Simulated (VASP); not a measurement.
Here is a VASP 6.6.1 calculation.

The input INCAR:

```
ALGO = Normal ; EDIFF = 1E-6
EDIFFG = -0.01 ; ENCUT = 600
GGA = PE ; IBRION = 2
ISIF = 3 ; ISMEAR = 0
IVDW = 12 ; LASPH = True
LCHARG = False ; LREAL = False
LWAVE = False ; NELM = 60
NSW = 100 ; PREC = Accurate
SIGMA = 0.02
```

File KPOINTS:

```
k-points
0
Gamma
  6 6 6
```

Contents of POSCAR:

```
CsI
1.0
    0.0000000000      3.9050812700      3.9050812700
    3.9050812700      0.0000000000      3.9050812700
    3.9050812700      3.9050812700      0.0000000000
Cs I
1 1
Direct
    0.0000000000      0.0000000000      0.0000000000
    0.5000000000      0.5000000000      0.5000000000
```

Potentials or basis: VASP PAW PBE potentials, release 64 (Cs_sv, I).

Run with:

```sh
$ cat potpaw_PBE.64/Cs_sv/POTCAR potpaw_PBE.64/I/POTCAR > POTCAR
$ mpirun -np 1 vasp_std > vasp.out
```

(1) What does it give for the relaxed volume?

(2) Estimate the dispersion energy per atom.

(3) Predict the space group after relaxing (to 0.05 Å).

Results:

(1) 57.27 Å³/atom.

(2) -0.192 eV.

(3) Fm-3m (No. 225).

Timing: the PBE+D3(BJ) cell relaxation behind this (2 atoms in its input) needed 2.1 min on one MPI rank of AMD EPYC 7R43 (Zen 3). The host was shared, so the time is rough.
